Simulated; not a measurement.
Runs of the program on Fe. Symmetry: P6_3/mmc, No. 194, hexagonal system. Conventional cell: a = 2.434 Å, b = 2.434 Å, c = 3.842 Å, α = 90.00°, β = 90.00°, γ = 120.00°. Fe (site symmetry -6m2) is surrounded by 12 Fe at 2.38 to 2.43 Å. This isn't the form of Fe at room conditions, which is bcc.

```csv
task,level,cell,k mesh,cutoff (eV),points for each segment of the path,mesh quality,gap on the mesh (eV),moment (μB),V0 of scaled cells (Å³/atom),relaxed volume (Å³/atom),B0 (GPa)
equation of state,HSE06,as given,8 × 8 × 4,420,-,coarse,-,-,(a),-,352
equation of state,PBEsol+D4,as given,12 × 12 × 7,420,-,not flagged,-,-,(b),-,334
band structure,r2SCAN,as given,12 × 12 × 7,500,14,not flagged,none,5.16,-,-,-
band structure,HSEsol,as given,6 × 6 × 4,420,4,coarse,none,5.36,-,-,-
relaxation of cell and atoms,PBEsol0,relaxed,6 × 6 × 4,420,-,coarse,none,0.31,-,9.37,-
relaxation of cell and atoms,HSEsol,relaxed,6 × 6 × 4,420,-,coarse,none,5.53,-,12.02,-
single point,PBEsol0,as given,6 × 6 × 4,420,-,coarse,none,0.31,-,-,-
relaxation of cell and atoms,HSE03,relaxed,6 × 6 × 4,420,-,coarse,none,6.15,-,13.10,-
```

Alike in all rows: potentials or basis built-in PAW; spin collinear, ferromagnetic start; smearing fermi-dirac 0.05 eV.

Question: Fill in the values left out.

Answer: (a) 9.58; (b) 9.71.

Caveats: some runs use coarse meshes; the PAW data sets come from PBE, with cores solved anew for the run's functional, which leaves a small shift of forces and pressure; the magnetic or orbital state may not be the lowest (some runs); the plane-wave basis is chosen anew once the cell has moved, so the energies of steps on either side of that aren't comparable (some runs); the cell was scaled at fixed shape and fractional positions, which overstates the stiffness of a crystal with free parameters, most of all of layers and chains (some runs); the volume moved by over 15 % (some runs); the pressure on the cell as given is tens of GPa (some runs).

A k mesh can miss the band edges.

A gap of «none» marks a metal or a gap under the smearing width.

Not every run made on this cell is shown here.

Cost: 8 timed runs behind this (inputs of 2 atoms) took 29 s to 20 min of wall time each (median 6.7 min), on 2 threads of various AMD EPYC, Arm Neoverse and Intel Xeon processors. Of these: PBEsol+D4 equation of state, 29 s; r2SCAN band structure, 31 s; HSE06 equation of state, 6.1 min; PBEsol0 cell relaxation, 7.2 min; HSEsol cell relaxation, 13 min; HSE03 cell relaxation, 20 min. Launch command of the longest: `dft run input.yaml --threads 2 --pin off --max-ram 5632MiB --backend cpu --events-out ev --progress --plain --runs-dir out`. The times give a sense of scale, and aren't a controlled comparison. The hosts were shared, and the program was a development build.
